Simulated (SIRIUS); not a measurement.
Runs of SIRIUS 7.12.0 on CuO. The typed cell holds 2 atoms: a = 2.993 Å, b = 2.993 Å, c = 2.993 Å, α = 60.00°, β = 60.00°, γ = 60.00°. The cell comes from a database or a generator and needn't be the stable form of this composition.

```csv
level,gap on the mesh (eV),pressure (GPa),relaxed volume (Å³/atom),largest force (eV/Å)
PBE+D3(BJ),none,-0.3,9.26,0.02
PBE,none,-0.1,(a),0.01
PBE+D3,none,0.1,9.28,0.01
PBE+D4,none,-0.2,9.31,0.02
```

Alike in all rows: task relaxation of cell and atoms; potentials or basis PseudoDojo 0.4.1 PBE standard (scalar relativistic); no spin polarisation; cell relaxed from: atom 2 moved 0.45 Å; k mesh 5 × 5 × 5; cutoff (eV) 1254; smearing fermi-dirac 0.05 eV; the mesh is coarse, so values aren't converged.

**Question.** Estimate the missing entries.

**Answer.** (a) 9.52.

Caveats: all runs use coarse meshes; an odd number of electrons without spin polarisation forces a metal; a magnetic or distorted state may lie lower; the run has no spin polarisation; semilocal functionals often make such compounds metallic where correlation or magnetic order opens a gap, which also shifts bond lengths; pairwise dispersion overbinds metals, which lowers pressure and volume (some runs).

A gap of «none» marks a metal or a gap under the smearing width.

Wall time of the runs with 2 atoms in the input: PBE cell relaxation, 3.5 min; PBE+D3 cell relaxation, 3.8 min; PBE+D3(BJ) cell relaxation, 4.4 min; PBE+D4 cell relaxation, 4.5 min. They ran on 4 threads of Intel Xeon 6975P-C (Granite Rapids). The times give a sense of scale, and aren't a controlled comparison. The hosts were shared with other jobs.
